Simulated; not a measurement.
**CaAs2Pd2: the effect of target pressure**

Crystal: CaAs2Pd2.

```
Pd As Ca
1.0
    -2.15490    2.15490    5.11336
     2.15490   -2.15490    5.11336
     2.15490    2.15490   -5.11336
Pd As Ca
2 2 1
Direct
  0.25000 0.75000 0.50000
  0.75000 0.25000 0.50000
  0.62025 0.62025 0.00000
  0.37975 0.37975 0.00000
  0.00000 0.00000 0.00000
```

The cell is a database's computed one.

Alike in all runs:

| Property | Result |
| --- | --- |
| Program | unnamed code |
| Task | relaxation of cell and atoms |
| Functional | PBEsol |
| Potentials or basis | built-in PAW |
| Cutoff | 420 eV (not typed: the program's choice for these potentials) |
| k mesh | 9 × 9 × 9 |
| Occupations | fermi-dirac, width 0.05 eV |
| Spin | no spin polarisation |

Each run relaxes the cell or the atoms first.

```csv
target pressure,relaxed volume (Å³/atom)
0 GPa,18.53
2 GPa,18.17
5 GPa,?
10 GPa,17.05
20 GPa,16.05
30 GPa,15.29
```

Task: What does the run with target pressure 5 GPa give?

Result: Relaxed volume 17.70 Å³/atom.

Worked out: In Murnaghan's law V^(-B') rises as a straight line in P. The other rows fit best with B' = 4.3, V0 = 18.52 Å³/atom and B0 = 101 GPa, which gives 17.71 Å³/atom at 5 GPa, against the run's 17.70.

Caveats: the plane-wave basis is chosen anew once the cell has moved, so the energies of steps on either side of that aren't comparable; the PAW data sets come from PBE, with cores solved anew for the run's functional, which leaves a small shift of forces and pressure; the volume moved by over 15 % (some runs).

Cost: 6 timed runs behind this (PBEsol cell relaxation; inputs of 5 atoms) took 85 s to 2.2 min of wall time each (median 1.8 min), on one thread of Intel Xeon at 2.3 GHz. Launch command: `dft run input.yaml --threads 1 --pin off --max-ram 3584MiB --backend cpu --events-out ev --progress --plain --runs-dir out`. The hosts were shared, so the times are rough. The program was a development build.
